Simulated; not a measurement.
**Al: other elements on the same sites**

These are results of DFT PBE, scalar-relativistic, plane waves, PAW, not measurements. Settings: 420 eV cutoff, 18×18×18 k-mesh, Gaussian smearing of 0.10 eV, no spin polarisation.

Starting point, cell and atoms relaxed:

```
Al
1.0
     0.00000    2.02081    2.02081
     2.02081    0.00000    2.02081
     2.02081    2.02081    0.00000
Al
1
Direct
  0.00000 0.00000 0.00000
```

Each substitution replaces an element on all its sites; cell and atoms are then relaxed within the symmetry of the start. The crystals needn't be the stable forms of their compositions. Lengths are those of the primitive cell. Mesh and smearing follow each crystal's size and gap, and all runs are without spin polarisation.

Energies of formation count from the elements' standard states in the same functional (gases as molecules, bromine and mercury as crystals, carbon as graphite, phosphorus as black phosphorus), at zero temperature and without zero-point motion.

A cell with an odd number of electrons and no spin polarisation is a metal by construction and may be lower with spin. Spin-orbit coupling is left out, which matters for the bands and energies of heavy elements.

| formula | V (Å³/atom) | a (Å) | b (Å) | c (Å) | gap (eV) | space group | ΔH_f (eV/atom) |
| --- | --- | --- | --- | --- | --- | --- | --- |
| Al | 16.50 | 2.858 | 2.858 | 2.858 | metal | Fm-3m (225) | 0.004 |

One substitution gave 27.47 Å³/atom, a metal and a formation energy of 0.324 eV/atom. Which?
A. Al→Bi
B. Al→Ga
C. Al→Tl
D. Al→In
E. Al→Sb
F. Al→Sc

E. Sb.

Time and hardware: 14 of the runs behind this needed 1.4 to 31 s of wall time each (median 7.2 s), on 1 to 4 threads of various Arm Neoverse and Intel Xeon processors (where recorded). Some hosts were shared, and the program was a development build.
